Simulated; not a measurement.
Input of a run:

input.yaml

```yaml
crystal:
  lattice:
    - [4.9165578074, 0.0, 0.0]
    - [-2.4582789037, 4.2578639604, 0.0]
    - [0.0, 0.0, 5.4316252501]
  atoms:
    - { symbol: Si, position: [0.46879823, 0.0, 0.6666666667] }
    - { symbol: Si, position: [0.53120177, 0.53120177, 0.0] }
    - { symbol: Si, position: [0.0, 0.46879823, 0.3333333333] }
    - { symbol: O, position: [0.73143979, 0.14453836, 0.4521804] }
    - { symbol: O, position: [0.85546164, 0.58690143, 0.1188470667] }
    - { symbol: O, position: [0.41309857, 0.26856021, 0.7855137333] }
    - { symbol: O, position: [0.26856021, 0.41309857, 0.2144862667] }
    - { symbol: O, position: [0.58690143, 0.85546164, 0.8811529333] }
    - { symbol: O, position: [0.14453836, 0.73143979, 0.5478196] }
hamiltonian:
  xc: pbe
  pseudopotentials: { kind: paw, source: jth }
kpoints:
  mp_grid: { grid: [6, 6, 5] }
scf:
  occupations: { method: fermi_dirac, width: 0.05 }
output:
  forces: true
  stress: true
  eigenvalues: true
  write_density: true
  write_potential: true
  elf: true
  volumetric_format: npy
```

Potentials or basis: JTH PAW.

Command:

```bash
$ dft run input.yaml --threads 4 --pin off --max-ram 11264MiB --backend cpu --events-out ev --progress --plain --runs-dir out
```

Q: What does it give for the band gap on the k mesh?

A: 5.93 eV, indirect (least direct gap 6.24 eV).

Q: Predict the pressure.

A: 3.7 GPa.

Q: Predict the largest force.

A: 0.142 eV/Å.

Forces in eV/Å, atoms in the order of the input:
```
Si   0.036  0.000  0.000
Si  -0.018 -0.031  0.000
Si  -0.018  0.031  0.000
O    0.075 -0.095 -0.075
O    0.045  0.112 -0.075
O   -0.120 -0.018 -0.075
O    0.045 -0.112  0.075
O    0.075  0.095  0.075
O   -0.120  0.018  0.075
```

Caveat: odd divisions of the mesh miss points on the zone boundary, where band edges often lie, so the gap on the mesh can be too wide. A k mesh can miss the band edges.

A run of the PBE single point behind this (9 atoms in its input) took 20 s on 4 threads of Arm Neoverse V2, with a peak memory of 1.2 GiB. The host was shared with other jobs. The program was a development build.
